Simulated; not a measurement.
The system is GaAs.

```
As Ga
1.0
     3.99359    0.00000    0.00000
    -1.99680    3.45855    0.00000
     0.00000    0.00000    6.58611
As Ga
2 2
Direct
  0.66667 0.33333 0.87402
  0.33333 0.66667 0.37402
  0.66667 0.33333 0.49998
  0.33333 0.66667 0.99998
```

Measurements of this composition are mostly on another form, of space group No. 216.

| Quantity | Value |
| --- | --- |
| Program | unnamed code |
| Task | relaxation of cell and atoms |
| Functional | r2SCAN50 |
| Potentials or basis | built-in PAW |
| Cutoff | 500 eV (not typed: the program's choice for these potentials) |
| k mesh | 4 × 4 × 2 |
| Occupations | fermi-dirac, width 0.05 eV |
| Spin | no spin polarisation |

At the start: volume 22.74 Å³/atom.

Where does the relaxation end?

It ends after 5 steps and the volume is 22.19 Å³/atom (-2.4 %); space group P6_3mc (No. 186, to 0.05 Å).

The path:
| step | energy change (eV) | largest force (eV/Å) | volume (Å³) |
| --- | --- | --- | --- |
| 1 | 0.0000 | 0.0052 | 90.97 |
| 2 | -0.0161 | 0.0425 | 88.68 |
| 3 | -0.0173 | 0.0064 | 88.71 |
| 4 | -0.0173 | 0.0046 | 88.74 |
| 5 | -0.0160 | 0.0046 | 88.74 |

Final structure:
```
As Ga
1.0
     3.97014    0.00000    0.00000
    -1.98507    3.43824    0.00000
     0.00000    0.00000    6.50111
As Ga
2 2
Cartesian
  1.9851 1.1461 5.6843
  0.0000 2.2922 2.4338
  1.9851 1.1461 3.2482
  0.0000 2.2922 6.4988
```

Caveat: the k mesh is coarse (spacing up to 0.48 Å⁻¹), so the values aren't converged, least of all with exact exchange; the plane-wave basis is chosen anew once the cell has moved, so the energies of steps on either side of that aren't comparable; the PAW data sets come from PBE, with cores solved anew for the run's functional, which leaves a small shift of forces and pressure.

Timing: the r2SCAN50 cell relaxation behind this (4 atoms in its input) took 5 min of wall time on 2 threads of Arm Neoverse N1, with a peak memory of 1.3 GiB. Launch command: `dft run input.yaml --threads 2 --pin off --max-ram 5632MiB --backend cpu --events-out ev --progress --plain --runs-dir out`. The host was shared, and the program was a development build.
